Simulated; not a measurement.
## TaO2 (P4_2/mnm), random displacements

These are results of DFT PBEsol, scalar-relativistic, plane waves, PAW, not measurements. Settings: plane waves to 420 eV, k-mesh 10×10×16 (Γ-centred), Gaussian smearing 0.15 eV. Spin–orbit coupling is left out, which can shift energies with elements as heavy as these. No spin polarisation. Energies are free energies at this smearing, counted from the undisturbed cell; pressure is positive in compression.

Zero of the scan (relaxed at this level; it needn't be the usual structure):

```
Ta O
1.0
     4.95094    0.00000    0.00000
     0.00000    4.95094    0.00000
     0.00000    0.00000    2.85082
Ta O
2 4
Direct
  0.00000 0.00000 0.50000
  0.50000 0.50000 0.00000
  0.71344 0.28656 0.50000
  0.28656 0.71344 0.50000
  0.21344 0.21344 0.00000
  0.78656 0.78656 0.00000
```

The atoms are displaced (Å, in the unstrained cell):

| atom | ux | uy | uz |
| --- | --- | --- | --- |
| Ta1 | -0.143 | 0.159 | -0.352 |
| Ta2 | 0.317 | 0.097 | -0.058 |
| O3 | -0.316 | -0.237 | -0.012 |
| O4 | 0.148 | 0.091 | 0.072 |
| O5 | -0.034 | -0.256 | 0.033 |
| O6 | 0.028 | 0.145 | 0.317 |

Strain (Voigt, engineering shear): (-0.0171, 0.0079, 0.0036, -0.0090, 0.0036, 0.0135).

Problem. What are the energy change, the stress and the forces?

Solution. ΔE = 942.6 meV/atom; stress (xx, yy, zz, yz, xz, xy; compression positive) (34.18, 42.79, 41.13, 17.43, 1.11, 36.53) GPa.
| atom | Fx (eV/Å) | Fy | Fz |
| --- | --- | --- | --- |
| Ta1 | 7.69 | 6.43 | 14.25 |
| Ta2 | -4.87 | 0.12 | 0.83 |
| O3 | -0.58 | 1.36 | -0.09 |
| O4 | 0.18 | -1.89 | -0.42 |
| O5 | 4.26 | 4.31 | -5.54 |
| O6 | -6.68 | -10.33 | -9.02 |

Cost: 1 run of about 0.74 core-minutes, on AMD EPYC 9R45 (Zen 5) (shared hosts).